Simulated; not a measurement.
# O (C2/m): a series of runs

One crystal, O, is run at these levels: LDA, r2SCAN; tasks: relaxation of cell and atoms.

Program: an electronic-structure code. These are calculated values, not measurements. Logs are shortened: lines on timing, memory, paths and dates and some standing lists are left out, and cuts for length are marked.

**1. The structure**

The structure is monoclinic, space group C2/m (No. 12). Conventional cell: a = 5.703 Å, b = 3.325 Å, c = 4.363 Å, α = 90.00°, β = 123.29°, γ = 90.00°. Around O (site symmetry m) lie 1 O at 1.22 Å.

**2. Relaxation of cell and atoms, LDA**

input.yaml reads:

```yaml
crystal:
  lattice:
    - [2.8514028533, -1.66241594, 0.0]
    - [2.8514028533, 1.66241594, 0.0]
    - [-2.3944914034, 0.0, 3.6470501824]
  atoms:
    - { symbol: O, position: [0.97454617, 0.97454617, 0.84442598] }
    - { symbol: O, position: [0.02545383, 0.02545383, 0.15557402] }
hamiltonian:
  xc: lda
  pseudopotentials: { kind: paw }
kpoints:
  mp_grid: { grid: [10, 10, 7] }
scf:
  occupations: { method: fermi_dirac, width: 0.05 }
output:
  forces: true
  stress: true
  eigenvalues: true
relax:
  f_tol: 0.01
  max_steps: 40
  cell: { stress_tol: 0.05 }
```

Potentials or basis: built-in PAW.

Launch:

```sh
$ dft run input.yaml --threads 2 --pin off --max-ram 5632MiB --backend cpu --events-out ev --progress --plain --runs-dir out
```

Standard output:

```text
Warning: RAYON_NUM_THREADS=2 ignored (pool sized by the plan → 2); use --threads N
Engine: dft, aarch64-unknown-linux-gnu
Pseudopotentials: kind: paw
Pseudopotential: O, paw, valence charge 6, recommended cutoff 420 eV (normal), O.paw
Functional definition: SPW92
  exchange = slater_x
  correlation = pw_c
Crystal: 2 atoms, lattice volume = 34.576 Å³
Basis set: ecut = 420 eV, 687 PW (Γ)
Bands: 10, of which v1, the nominal top of the filled ones, is band 6 counted from 1 (5 counted from 0)
Symmetry: 4 space group operations
Space group: C2/m (ITA 12), of the structure as read, at distance tolerance 3.3e-5 Å
k-points: 196 of 700
Non-local potential: O, projectors of the file, l = 0: 2, l = 1: 2, l = 2: 1
PAW form: soft (Blöchl's): semilocal exchange-correlation on the pseudo side does not see the compensation charge
PAW frozen core: O, regenerated for the run's functional, and the local potential with it (the file was generated under x = pbe(κ = 0.804, μ = 0.2195149727645171), c = pbe(β = 0.06672455060314922))
PAW one-centre angular grid: O, 110 points (default); XC on 64 Gauss nodes
Initial density: superposition of atomic densities (neutral atoms: chi_scale 0, normalization atom), corrected by the library's trained network
Initial wavefunctions: pseudopotential atomic-orbital guess
Functional: x = slater, c = lda
SCF iter   1: F=—  HF=-1104.184976 eV  |F-HF|=—  |Δ(HF+E_count)|=         —  Δρ=1.41e-2  dr2=5.65e-2  ethr=1.77e-3  ⟨swp⟩=5.2  Hψ=11411  notcnv=0
preconditioner: auto → LDOS  [metal: Δε(μ)=0.001 eV  Ē_g=14.395 eV  σ=0.050 eV  W_gap=0.00  n_scr=4 (ndim 8)  ℏωp=20.0 eV  f_vac=0.231  D(μ)=5.93/eV (n_scr^D=96)  β→1.0]
SCF iter   2: F=—  HF=-1104.171765 eV  |F-HF|=—  |Δ(HF+E_count)|=   1.32e-2  Δρ=1.58e-2  dr2=2.67e-2  ethr=4.71e-4  ⟨swp⟩=2.5  Hψ=4585  notcnv=0
SCF iter   3: F=—  HF=-1104.171934 eV  |F-HF|=—  |Δ(HF+E_count)|=   1.68e-4  Δρ=1.66e-2  dr2=2.61e-2  ethr=2.22e-4  ⟨swp⟩=1.6  Hψ=2074  notcnv=0
SCF iter   4: F=—  HF=-1104.166932 eV  |F-HF|=—  |Δ(HF+E_count)|=   5.00e-3  Δρ=1.57e-3  dr2=5.01e-4  ethr=2.17e-4  ⟨swp⟩=2.0  Hψ=2246  notcnv=0
SCF iter   5: F=—  HF=-1104.167003 eV  |F-HF|=—  |Δ(HF+E_count)|=   7.05e-5  Δρ=2.29e-4  dr2=7.83e-6  ethr=4.17e-6  ⟨swp⟩=2.6  Hψ=3070  notcnv=0
SCF iter   6: F=—  HF=-1104.167007 eV  |F-HF|=—  |Δ(HF+E_count)|=   4.22e-6  Δρ=3.17e-5  dr2=2.37e-7  ethr=6.53e-8  ⟨swp⟩=2.6  Hψ=3091  notcnv=0
SCF iter   7: F=-1104.167007 eV  HF=-1104.167007 eV  |F-HF|=1.69e-9  |Δ(HF+E_count)|=   2.10e-7  Δρ=9.31e-6  dr2=1.77e-8  ethr=8.33e-10  ⟨swp⟩=4.8  Hψ=8724  notcnv=0
SCF 1 converged in 7 iterations: F = -1104.167007 eV  dr2 = 1.77e-8
relax step   1: F+E_penalty+E_count = -1104.16700706 eV  Δ(F+E_penalty+E_count) = +0.000e0 eV  max|allowed force component| = 1.342e0 eV/Å  Δτ_max = 0.0000 Å  P = -6.615 GPa  Ω = 34.576 Å³  (7 SCF iters, dr2 threshold 1.00e-7 eV, accepted)
Crystal: 2 atoms, lattice volume = 31.218 Å³
Basis set: ecut = 420 eV, 617 PW (Γ)
Initial density: handed on by an earlier stage of this run
Initial wavefunctions: those handed on with the density
iter 1 solved again at ethr=3.32e-4 eV; its pass at ethr=3.10e-3 eV (dr2=3.99e-2 eV) is discarded
SCF iter   1: F=—  HF=-1104.354846 eV  |F-HF|=—  |Δ(HF+E_count)|=         —  Δρ=2.11e-2  dr2=3.99e-2  ethr=3.32e-4  ⟨swp⟩=1.0  Hψ=16034  notcnv=0
preconditioner: auto → LDOS  [metal: Δε(μ)=0.002 eV  Ē_g=14.785 eV  σ=0.050 eV  W_gap=0.01  n_scr=4 (ndim 8)  ℏωp=21.0 eV  f_vac=0.118  D(μ)=4.29/eV (n_scr^D=64)  β→1.0]
SCF iter   2: F=—  HF=-1104.347287 eV  |F-HF|=—  |Δ(HF+E_count)|=   7.56e-3  Δρ=8.77e-3  dr2=7.86e-3  ethr=3.32e-4  ⟨swp⟩=2.1  Hψ=3544  notcnv=0
SCF iter   3: F=—  HF=-1104.345184 eV  |F-HF|=—  |Δ(HF+E_count)|=   2.10e-3  Δρ=4.98e-3  dr2=1.95e-3  ethr=6.55e-5  ⟨swp⟩=2.6  Hψ=3445  notcnv=0
SCF iter   4: F=—  HF=-1104.344831 eV  |F-HF|=—  |Δ(HF+E_count)|=   3.53e-4  Δρ=9.12e-4  dr2=1.25e-4  ethr=1.63e-5  ⟨swp⟩=1.0  Hψ=1976  notcnv=0
SCF iter   5: F=—  HF=-1104.344811 eV  |F-HF|=—  |Δ(HF+E_count)|=   2.04e-5  Δρ=2.34e-4  dr2=1.84e-5  ethr=1.04e-6  ⟨swp⟩=1.0  Hψ=1960  notcnv=0
SCF iter   6: F=—  HF=-1104.344809 eV  |F-HF|=—  |Δ(HF+E_count)|=   2.23e-6  Δρ=4.34e-5  dr2=5.25e-7  ethr=1.53e-7  ⟨swp⟩=2.6  Hψ=2997  notcnv=0
SCF iter   7: F=-1104.344809 eV  HF=-1104.344809 eV  |F-HF|=1.80e-8  |Δ(HF+E_count)|=   8.03e-8  Δρ=1.19e-5  dr2=3.32e-8  ethr=1.67e-9  ⟨swp⟩=5.0  Hψ=9227  notcnv=0
SCF 2 converged in 7 iterations: F = -1104.344809 eV  dr2 = 3.32e-8
relax step   2: F+E_penalty+E_count = -1104.34480852 eV  Δ(F+E_penalty+E_count) = -1.778e-1 eV  max|allowed force component| = 1.435e0 eV/Å  Δτ_max = 0.1056 Å  P = -7.600 GPa  Ω = 31.218 Å³  energy of the carried Pulay correction = +2.274e-2 eV  (7 SCF iters, dr2 threshold 2.00e-7 eV, accepted)
Crystal: 2 atoms, lattice volume = 27.938 Å³
[... 342 lines left out ...]
SCF iter   3: F=—  HF=-1105.248049 eV  |F-HF|=—  |Δ(HF+E_count)|=  2.96e-10  Δρ=6.76e-7  dr2=3.33e-11  ethr=1.00e-12  ⟨swp⟩=6.6  Hψ=9760  notcnv=0
SCF iter   4: F=-1105.248049 eV  HF=-1105.248049 eV  |F-HF|=2.27e-13  |Δ(HF+E_count)|=  1.16e-11  Δρ=9.43e-8  dr2=7.99e-13  ethr=1.00e-12  ⟨swp⟩=5.0  Hψ=7207  notcnv=0
SCF 38 converged in 4 iterations: F = -1105.248049 eV  dr2 = 7.99e-13
relax step  38: F+E_penalty+E_count = -1105.24804902 eV  Δ(F+E_penalty+E_count) = -2.296e-5 eV  max|allowed force component| = 4.812e-4 eV/Å  Δτ_max = 0.0000 Å  P = -0.005 GPa  Ω = 18.696 Å³  stress off target by 5.06e-2 GPa  SCF on the basis re-selected at this cell (its energy is not comparable with the rows above)  (4 SCF iters)
basis re-selected at this cell: Δ(F+E_penalty+E_count) = -2.296e-5 eV, ΔP = +0.000 GPa vs the last step (what re-selecting the basis moved, of the pressure what is left beyond the Pulay correction that the steps carried, after the strain that the cell walked since its last selection, with what the two solves' SCF thresholds leave and, on support functions, any second-order correction that the steps lacked; it is no measure of the basis error at this ecutwfc). This SCF's stress stands 5.06e-2 GPa from its target on what of the cell is left free (relax.cell.stress_tol is 5.00e-2 GPa) and its largest allowed force component is 4.81e-4 eV/Å (relax.f_tol is 1.00e-2 eV/Å): not within both, so this SCF does not close the relaxation
Crystal: 2 atoms, lattice volume = 18.694 Å³
iter 1 solved again at ethr=2.39e-8 eV; its pass at ethr=3.10e-3 eV (dr2=2.87e-6 eV) is discarded
SCF iter   1: F=—  HF=-1105.248090 eV  |F-HF|=—  |Δ(HF+E_count)|=         —  Δρ=3.16e-4  dr2=3.51e-6  ethr=2.39e-8  ⟨swp⟩=2.7  Hψ=14420  notcnv=0
preconditioner: auto → LDOS  [metal: Δε(μ)=0.042 eV  Ē_g=21.056 eV  σ=0.050 eV  W_gap=0.21  n_scr=2 (ndim 8)  ℏωp=29.8 eV  f_vac=0.037  D(μ)=0.92/eV (n_scr^D=2)  β→1.0]
SCF iter   2: F=—  HF=-1105.248090 eV  |F-HF|=—  |Δ(HF+E_count)|=   1.07e-7  Δρ=5.69e-5  dr2=2.25e-7  ethr=2.39e-8  ⟨swp⟩=2.3  Hψ=2925  notcnv=0
SCF iter   3: F=-1105.248090 eV  HF=-1105.248090 eV  |F-HF|=3.85e-9  |Δ(HF+E_count)|=   9.83e-8  Δρ=9.26e-6  dr2=6.28e-9  ethr=5.33e-11  ⟨swp⟩=3.0  Hψ=7780  notcnv=0
SCF 39 converged in 3 iterations: F = -1105.248090 eV  dr2 = 6.28e-9
relax step  39: F+E_penalty+E_count = -1105.24808977 eV  Δ(F+E_penalty+E_count) = -4.074e-5 eV  max|allowed force component| = 1.228e-4 eV/Å  Δτ_max = 0.0024 Å  P = +0.000 GPa  Ω = 18.694 Å³  energy of the carried Pulay correction = +2.951e-5 eV  (3 SCF iters, dr2 threshold 6.39e-9 eV, accepted)
iter 1 solved again at ethr=1.92e-7 eV; its pass at ethr=3.10e-3 eV (dr2=2.30e-5 eV) is discarded
SCF iter   1: F=—  HF=-1105.248150 eV  |F-HF|=—  |Δ(HF+E_count)|=         —  Δρ=3.27e-5  dr2=2.16e-8  ethr=1.92e-7  ⟨swp⟩=2.8  Hψ=16316  notcnv=0
SCF iter   2: F=—  HF=-1105.248150 eV  |F-HF|=—  |Δ(HF+E_count)|=   1.36e-8  Δρ=5.68e-6  dr2=2.32e-9  ethr=1.80e-10  ⟨swp⟩=2.0  Hψ=3130  notcnv=0
SCF iter   3: F=—  HF=-1105.248150 eV  |F-HF|=—  |Δ(HF+E_count)|=   1.10e-9  Δρ=8.93e-7  dr2=4.04e-11  ethr=1.94e-11  ⟨swp⟩=2.4  Hψ=2922  notcnv=0
SCF iter   4: F=-1105.248150 eV  HF=-1105.248150 eV  |F-HF|=2.27e-13  |Δ(HF+E_count)|=  1.07e-11  Δρ=8.03e-8  dr2=3.67e-13  ethr=1.00e-12  ⟨swp⟩=5.0  Hψ=7138  notcnv=0
SCF 40 converged in 4 iterations: F = -1105.248150 eV  dr2 = 3.67e-13
relax step  40: F+E_penalty+E_count = -1105.24815026 eV  Δ(F+E_penalty+E_count) = -6.050e-5 eV  max|allowed force component| = 5.765e-4 eV/Å  Δτ_max = 0.0000 Å  P = +0.002 GPa  Ω = 18.694 Å³  stress off target by 4.65e-2 GPa  SCF on the basis re-selected at this cell (its energy is not comparable with the rows above)  (4 SCF iters)
basis re-selected at this cell: Δ(F+E_penalty+E_count) = -6.050e-5 eV, ΔP = +0.001 GPa vs the last step (what re-selecting the basis moved, of the pressure what is left beyond the Pulay correction that the steps carried, after the strain that the cell walked since its last selection, with what the two solves' SCF thresholds leave and, on support functions, any second-order correction that the steps lacked; it is no measure of the basis error at this ecutwfc). This SCF's stress stands 4.65e-2 GPa from its target on what of the cell is left free (relax.cell.stress_tol is 5.00e-2 GPa) and its largest allowed force component is 5.76e-4 eV/Å (relax.f_tol is 1.00e-2 eV/Å): within both
SCF converged after 4 iterations
Free energy (F): -1105.248150 eV
Harris-Foulkes:  -1105.248150 eV  (|F-HF|=2.27e-13)
Internal energy: -1105.240744 eV  (E = F + TS)
E sigma→0 (E₀):  -1105.244447 eV
Entropy (-TS):   -0.007406 eV (-3.703 meV/atom)
Fermi energy:    4.370383 eV
--- Per-component energies (eV) ---
  E_band       = -78.905811
  E_kinetic    = 341.813762
  E_local      = -787.220657  (includes V_loc(G=0)·N_el)
  E_nonlocal   = 100.592619
  E_hartree    = 259.382405
  E_xc         = -141.418878
  E_vxc        = -181.731470  (∫ρ·V_xc dr)
  E_paw        = -292.070639  (= ΣΔE_a)
  E_vpaw       = -71.129718  (= ΣTr[D̂ρ^β])
  E_aug_tail   = 0.004850  (compensation charges beyond the density's cutoff)
  E_ewald      = -586.518048
  E_core_change = 0.193843  (= ΣΔE_core)
  E_smearing   = -0.007406  (= −TS)
  E_closure    = -0.000000  (closes the sum)
  Σ components = -1105.248150   (vs F -1105.248150, Δ=0.00e0)
--- Forces (eV/Å), atoms counted from 1 ---
  atom   1  O      0.00057650     0.00000000    -0.00000958
  atom   2  O     -0.00057650    -0.00000000     0.00000958
  max |Σ_I F_I| component: 0.00e0 eV/Å
--- Stress (GPa, compression-positive) ---
       -0.000230      -0.000000       0.043142
       -0.000000      -0.001862      -0.000000
        0.043142      -0.000000       0.006751
  P = ⅓ Tr σ = 0.0016 GPa (0.016 kbar)
--- Band table (eV; the first three rows and the last of 196) ---
  k-point 0: bands = ["-24.0537", "-10.6577", "-5.3793", "-0.7017", "-0.6977", "6.0107", "6.0249", "15.3183", "15.5061", "16.6476"]
  k-point 1: bands = ["-24.0441", "-10.8471", "-5.0517", "-0.7049", "-0.7030", "6.0246", "6.0338", "13.5400", "16.3008", "17.3181"]
  k-point 2: bands = ["-24.0226", "-11.2185", "-4.3478", "-0.7152", "-0.7128", "6.0530", "6.0551", "11.8202", "16.2813", "18.3231"]
  k-point 195: bands = ["-22.6455", "-8.9103", "-6.0875", "-3.1971", "-1.7530", "1.9407", "5.1423", "15.0141", "18.4281", "19.0922"]
--- Relaxed structure (30 steps of the walk, 29 accepted, 10 SCFs on fresh bases) ---
  F+E_penalty+E_count = -1105.24815026 eV   max|allowed force component| = 5.765e-4 eV/Å   (the final SCF, on the basis selected at the relaxed cell)
  cell:  # Å, volume = 18.6940 Å³
    - [2.0689660410367012, -1.1959311017182985, 0.08998561777927319]
    - [2.0689660410367012, 1.1959311017182985, 0.08998561777927322]
    - [-1.6223380467266915, 1.3312417869867882e-17, 3.707003982558141]
  atoms:
    - { symbol: O, position: [0.9442339837222424, 0.9442339837222424, 0.841753170406926] }
    - { symbol: O, position: [0.05576601627775753, 0.055766016277757534, 0.1582468295930739] }
```

It took 62 s on 2 threads of Arm Neoverse V1, shared host; peak memory 0.35 GiB.

Results:

```yaml
Free_energy: -1105.2482 eV
Relaxed_volume: 9.35 Å³/atom
Relaxed_cell: a = 2.391 Å, b = 2.391 Å, c = 4.046 Å, α = 108.20°, β = 108.20°, γ = 60.01°
Space_group_after_relaxing_to_0.05_Å: C2/m (No. 12)
Energy_gained_by_relaxing: 540.6 meV/atom
Ionic_steps: 39
Pressure_after_relaxing: 0.0 GPa
Band_gap_on_the_k_mesh: none (metal or under the smearing width)
```

The path:
```csv
step,energy change (eV),largest force (eV/Å),volume (Å³)
1,0.0000,1.5132,34.58
2,-0.1778,1.5718,31.22
3,-0.3905,0.3296,27.94
4,-0.5461,1.1929,25.07
5,-0.7382,1.7154,22.58
6,-0.9345,0.7049,20.43
7,-1.0719,0.2848,18.37
8,-1.0923,0.1376,18.21
9,-1.0999,0.1625,18.93
10,-1.0972,0.0176,19.39
11,-1.0962,0.0048,19.50
12,-1.0961,0.0013,19.51
13,-1.0960,0.0114,19.52
14,-1.0960,0.0061,19.51
15,-1.0961,0.0000,19.50
16,-1.0784,0.0058,19.50
17,-1.0857,0.0012,18.98
18,-1.0857,0.0046,18.98
19,-1.0856,0.0002,18.98
20,-1.0805,0.0027,18.98
21,-1.0823,0.0017,18.83
22,-1.0827,0.0049,18.78
23,-1.0827,0.0014,18.79
24,-1.0809,0.0026,18.79
25,-1.0814,0.0004,18.74
26,-1.0809,0.0010,18.74
27,-1.0813,0.0006,18.71
28,-1.0811,0.0007,18.71
29,-1.0812,0.0016,18.70
30,-1.0811,0.0016,18.70
31,-1.0811,0.0005,18.70
32,-1.0810,0.0006,18.70
33,-1.0811,0.0011,18.70
34,-1.0810,0.0012,18.70
35,-1.0811,0.0132,18.69
36,-1.0810,0.0002,18.70
37,-1.0810,0.0005,18.70
38,-1.0811,0.0001,18.69
39,-1.0811,0.0006,18.69
```

Final structure:
```
CELL_PARAMETERS angstrom
2.06897 -1.19593 0.08999
2.06897 1.19593 0.08999
-1.62234 0.00000 3.70700
ATOMIC_POSITIONS crystal
O 0.94423 0.94423 0.84175
O 0.05577 0.05577 0.15825
```

Caveat: the volume moved by over 15 %; spin is off for a triplet molecule; the plane-wave basis is chosen anew once the cell has moved, so the energies of steps on either side of that aren't comparable; the pressure holds a Pulay correction of +2.0 GPa for the finite cutoff; the PAW data sets come from PBE, with cores solved anew for the run's functional, which leaves a small shift of forces and pressure.

**3. Relaxation of cell and atoms, r2SCAN**

input.yaml: that of step 2 with these lines changed.

```diff
@@ -9,3 +9,3 @@
 hamiltonian:
-  xc: lda
+  xc: r2scan
   pseudopotentials: { kind: paw }
```

Potentials or basis: built-in PAW.

Launch:

```sh
$ dft run input.yaml --threads 2 --pin off --max-ram 5632MiB --backend cpu --events-out ev --progress --plain --runs-dir out
```

It took 1.8 min on 2 threads of Arm Neoverse V1, shared host; peak memory 0.47 GiB.

It converged, with:

* Free energy: -1131.5110 eV
* Relaxed volume: 10.38 Å³/atom
* Relaxed cell: a = 2.465 Å, b = 2.465 Å, c = 4.190 Å, α = 106.88°, β = 106.88°, γ = 60.00°
* Space group after relaxing (to 0.05 Å): R-3m (No. 166)
* Energy gained by relaxing: 411.8 meV/atom
* Ionic steps: 24
* Pressure after relaxing: 0.0 GPa
* Largest force after relaxing: 0.003 eV/Å
* Band gap on the k mesh: none (metal or under the smearing width)

Forces in eV/Å, atoms in the order of the input:
```
O    0.001  0.000  0.003
O   -0.001  0.000 -0.003
```

The path:
```
step  energy change (eV)  largest force (eV/Å)  volume (Å³)
   1              0.0000                1.0340        34.58
   2             -0.1039                2.8711        31.46
   3             -0.1510                0.3465        32.47
   4             -0.2327                0.4274        30.69
   5             -0.3362                2.3180        27.53
   6             -0.5307                0.1568        25.12
   7             -0.6932                0.0593        22.65
   8             -0.8108                0.2434        21.29
   9             -0.8265                0.4398        20.54
  10             -0.8306                0.0193        20.53
  11             -0.8307                0.0023        20.65
  12             -0.8307                0.0007        20.73
  13             -0.8308                0.0026        20.72
  14             -0.8308                0.0768        20.70
  15             -0.8309                0.0014        20.73
  16             -0.8309                0.0164        20.72
  17             -0.8309                0.0078        20.73
  18             -0.8309                0.0001        20.73
  19             -0.8236                0.0191        20.73
  20             -0.8236                0.0189        20.74
  21             -0.8237                0.0088        20.75
  22             -0.8237                0.0054        20.76
  23             -0.8237                0.0032        20.77
  24             -0.8237                0.0033        20.77
```

Final structure:
```cif
data_structure
_symmetry_space_group_name_H-M 'P 1'
_symmetry_Int_Tables_number 1
_cell_length_a 2.4647
_cell_length_b 2.4647
_cell_length_c 4.1898
_cell_angle_alpha 106.885
_cell_angle_beta 106.885
_cell_angle_gamma 60.002
_cell_volume 20.77
loop_
_atom_site_label
_atom_site_type_symbol
_atom_site_fract_x
_atom_site_fract_y
_atom_site_fract_z
_atom_site_occupancy
O1 O 0.94987 0.94987 0.84774 1
O2 O 0.05013 0.05013 0.15226 1
```

Levels at points of the mesh, in eV from the Fermi level:
| k point | band 2 | band 3 | band 4 | band 5 | band 6 | band 7 | band 8 | band 9 | band 10 |
| --- | --- | --- | --- | --- | --- | --- | --- | --- | --- |
| (0.00, 0.00, 0.00) | -16.23 | -9.55 | -5.51 | -5.51 | 1.46 | 1.46 | 10.96 | 11.46 | 13.05 |
| (0.00, -0.50, 0.00) | -14.80 | -10.15 | -7.83 | -6.43 | -2.18 | 0.68 | 11.11 | 15.03 | 15.33 |
| (-0.50, -0.50, 0.00) | -14.94 | -10.08 | -7.53 | -6.48 | -2.42 | 0.80 | 10.38 | 15.02 | 16.54 |

Caveat: the volume moved by over 15 %; spin is off for a triplet molecule; the plane-wave basis is chosen anew once the cell has moved, so the energies of steps on either side of that aren't comparable; the PAW data sets come from PBE, with cores solved anew for the run's functional, which leaves a small shift of forces and pressure.
